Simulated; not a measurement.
# In: the effect of functional

The system is In.

```xyz
2
Lattice="3.3576 0.0000 0.0000 -1.6788 2.9077 0.0000 0.0000 0.0000 5.5456" Properties=species:S:1:pos:R:3 pbc="T T T"
In    1.6788    0.9692    4.1592
In    0.0000    1.9385    1.3864
```

This isn't the form of In at room conditions, which is tetragonal.

The cell isn't the ideal one: volume scaled by 1.02.

Alike in all runs:

* Program: an electronic-structure code
* Task: single point
* Potentials or basis: all-electron LAPW, scalar-relativistic
* Cutoff: 165 eV (chosen from the basis error)
* Basis error allowed: 0.001 eV/atom
* k mesh: 9 × 9 × 5
* Occupations: fermi-dirac, width 0.05 eV
* Spin: no spin polarisation

```tsv
functional	pressure (GPa)
LDA	?
PBEsol	-2.0
r2SCAN	-1.0
```

Q: What does the run with functional LDA give?

A: Pressure -3.4 GPa.

Runs at the PBE level aren't shown here.

Time and hardware: 3 timed runs behind this (inputs of 2 atoms) took 7.3 to 16 s of wall time each, on one thread of Intel Xeon at 2.7 GHz. The hosts were shared, so the times are rough. The program was a development build.
